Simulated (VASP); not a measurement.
The system is SrB6.

```
Sr B
1.0
     4.19000    0.00000    0.00000
     0.00000    4.19000    0.00000
     0.00000    0.00000    4.19000
Sr B
1 6
Direct
  0.00000 0.00000 0.00000
  0.50000 0.79300 0.50000
  0.50000 0.20700 0.50000
  0.79300 0.50000 0.50000
  0.20700 0.50000 0.50000
  0.50000 0.50000 0.79300
  0.50000 0.50000 0.20700
```

* Program: VASP 6.6.1
* Task: relaxation of cell and atoms
* Functional: LDA
* Potentials or basis: VASP PAW LDA potentials, release 64 (Sr_sv, B)
* Cutoff: 600 eV
* k mesh: 6 × 6 × 6
* Occupations: gaussian, width 0.02 eV
* Spin: no spin polarisation

At the start: pressure -4.4 GPa; volume 10.51 Å³/atom.

Problem. Where does the relaxation end?

Solution. Over 5 steps the energy falls by 11.7 meV/atom and the volume is 10.12 Å³/atom (-3.7 %); space group Pm-3m (No. 221, to 0.05 Å).

The path:
| step | energy change (eV) | largest force (eV/Å) | pressure (GPa) | volume (Å³) |
| --- | --- | --- | --- | --- |
| 1 | 0.0000 | 0.7479 | -4.37 | 73.56 |
| 2 | -0.0192 | 1.1168 | -0.31 | 70.55 |
| 3 | -0.0729 | 0.2095 | -2.47 | 71.88 |
| 4 | -0.0749 | 0.1932 | 2.27 | 69.98 |
| 5 | -0.0822 | 0.0008 | -0.01 | 70.86 |

Final structure:
```
Sr B
1.0
     4.13812    0.00000    0.00000
     0.00000    4.13812    0.00000
     0.00000    0.00000    4.13812
Sr B
1 6
Direct
  0.00000 0.00000 0.00000
  0.50000 0.79719 0.50000
  0.50000 0.20281 0.50000
  0.79719 0.50000 0.50000
  0.20281 0.50000 0.50000
  0.50000 0.50000 0.79719
  0.50000 0.50000 0.20281
```

Cost: the LDA cell relaxation behind this (7 atoms in its input) took 83 s (wall time) on 4 MPI ranks of AMD EPYC 7R43 (Zen 3). Command: `mpirun -np 4 vasp_std > vasp.out`. The host was shared, so the time is rough.
